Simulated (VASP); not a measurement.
MnI2:

```
Mn I
1.0
     4.16000    0.00000    0.00000
    -2.08000    3.60267    0.00000
     0.00000    0.00000   13.64000
Mn I
2 4
Cartesian
  0.0000 0.0000 0.0000
  0.0000 0.0000 6.8200
  0.0000 2.4018 1.7050
  2.0800 1.2009 5.1150
  0.0000 2.4018 8.5250
  2.0800 1.2009 11.9350
```

Base run:

| Property | Result |
| --- | --- |
| Program | VASP 6.6.1 |
| Functional | PBEsol |
| Potentials or basis | VASP PAW PBE potentials, release 64 (Mn_pv, I) |
| Cutoff | 450 eV |
| k mesh | 9 × 9 × 3 |
| Occupations | gaussian, width 0.05 eV |
| Spin | collinear spin, ferromagnetic start |
| Starting moments | [5.0, -5.0, 0.0, 0.0, 0.0, 0.0] μB |
| Hubbard terms | Mn d U = 4 eV |

Its results: band gap on the k mesh 2.60 eV; pressure -1.3 GPa; net moment 0.00 μB per cell; site moments Mn +4.59, -4.59; I +0.04, -0.04 μB; largest force 0.314 eV/Å.

Task: The run is repeated on the same cell with these changes: moments at the start from [5.0, -5.0, 0.0, 0.0, 0.0, 0.0] to [5.0, 5.0, 0.0, 0.0, 0.0, 0.0]. What comes out?

Result: Band gap on the k mesh 2.51 eV; pressure -1.3 GPa; net moment 10.00 μB per cell; site moments Mn +4.59; I +0.04 μB; largest force 0.314 eV/Å.

Caveats: the PAW data sets were made with another functional, which shifts forces and pressure a little; spin-orbit coupling is left out, which moves the levels of the heavy elements; an odd mesh through Γ misses points on the zone boundary, where band edges often lie; the cell's inner coordinates are idealised or old, which leaves forces on the atoms; this functional lacks dispersion, which binds the layers, so the pressure and a relaxed spacing across them are unreliable.

Of two timed runs behind this (PBEsol+U single point; inputs of 6 atoms), the shorter needed 6.8 min of wall time and the longer 11 min, on one MPI rank of Intel Xeon Platinum 8488C (Sapphire Rapids). Launch command: `mpirun -np 1 vasp_std > vasp.out`. The hosts were shared, so the times are rough.
